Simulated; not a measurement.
Settings and field gradients in LaH3O3

Cell: a computed structure from the Materials Project (it need not be an observed phase), atoms as given.

Space group P2_1/m (No. 11); a = 6.5153, b = 3.8330, c = 6.5324 Å, β = 119.89°.

```
site  Wyckoff  site symmetry       x       y       z
  La       2e              m  0.8333  0.7500  0.1674
  H3       2e              m  0.7742  0.7500  0.6424
  H4       2e              m  0.3635  0.7500  0.2221
  H5       2e              m  0.3593  0.7500  0.6328
  O9       2e              m  0.8900  0.7500  0.8088
 O10       2e              m  0.4174  0.7500  0.1086
 O11       2e              m  0.1921  0.7500  0.5808
```

One atom of each set is listed.

Reference run. Computed with an electronic-structure code: DFT, PBE, plane waves and PAW, scalar-relativistic, 420 eV cutoff, Γ-centred 4×6×4 k-points, Fermi–Dirac smearing 0.02 eV.

It gives V_zz (10²¹ V/m²) O11 12.46 (η 0.05), La -4.85 (η 0.10), H3 4.52 (η 0.01), among others. Each of these runs changes the input as listed (caps on SCF iterations aside):

A. hamiltonian.xc: pbe → r2scan; hamiltonian.hubbard: not typed → {sites: [{species: La, l: f, u_eff: 3.0}], double_counting: fll}
B. scf.lower_state_search: not typed → light; kpoints.mp_grid.shift: not typed → [0.5, 0.5, 0.5]; hamiltonian.pseudopotentials: {kind: paw} → {kind: paw, source: dft}

**Question.** How does each run end, and how far do the gradients move?

**Answer.** 

```csv
run,O11 V_zz (η),La V_zz (η),H3 V_zz (η),"largest change of a gradient tensor, all atoms",note
A,13.22 (0.04),-4.80 (0.11),4.45 (0.01),0.76,converged; another functional; cutoff taken 500 eV
B,12.27 (0.05),-4.89 (0.10),4.36 (0.01),0.19,converged; another set of PAW files; cutoff taken 930 eV
```

Run A moves them most, on O9 (V_zz from 12.44 to 13.21).

Run A changes hamiltonian.xc, hamiltonian.hubbard together, so the table can't tell their shares apart.

Run B changes kpoints.mp_grid.shift, hamiltonian.pseudopotentials together, so the table can't tell their shares apart.

On the reference run: Without spin–orbit coupling (the program notes it for La) the gradients can shift by some per cent, and by up to a factor of two, as the program warns.

Cost: 3 timed runs behind this (inputs of 14 atoms) needed 13 to 31 s of wall time each, on one thread of Intel Xeon 6975P-C (Granite Rapids). Launch command: `dft run input.yaml --threads 1 --pin off --max-ram 2560MiB --backend cpu --events-out ev --progress --plain --runs-dir out`. The hosts were shared, so the times are rough. The program was a development build.
